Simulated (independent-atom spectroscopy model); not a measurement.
Photoelectron survey of CaMgSi

Material: CaMgSi, density 2.258 g/cm³ (from a cell in the Crystallography Open Database). Peak areas are calculated for a homogeneous solid (computed cross sections, dipole angular factors, TPP-2M paths, tabulated binding energies of the elements, no chemical shifts). The TPP-2M gap parameter is set to 0, which shortens the paths if the solid is an insulator. Listed are full shells bound by more than 14 eV, with kinetic energy above 150 eV and area above 1 % of the strongest (a doublet is listed only if both partners pass the cuts on binding and kinetic energy, and then whole if its stronger partner passes 1 %); Auger lines and the 2s levels of N, O and F are left out, and shallow levels are bands in real solids.

Conditions: photon energy 1486.7 eV, 54.7° between source and analyser.

| binding energy (eV) | assignment | relative intensity |
| --- | --- | --- |
| 25.4 | Ca 3p | 18.6 |
| 44.3 | Ca 3s | 12.8 |
| 49.3 | Mg 2p | 12.1 |
| 88.6 | Mg 2s | 20.6 |
| 99.2 | Si 2p3/2 | 19.1 |
| 99.8 | Si 2p1/2 | 9.7 |
| 149.7 | Si 2s | 33.0 |
| 346.2 | Ca 2p3/2 | 100.0 |
| 349.7 | Ca 2p1/2 | 51.3 |
| 438.4 | Ca 2s | 74.5 |
| 1303.0 | Mg 1s | 93.0 |
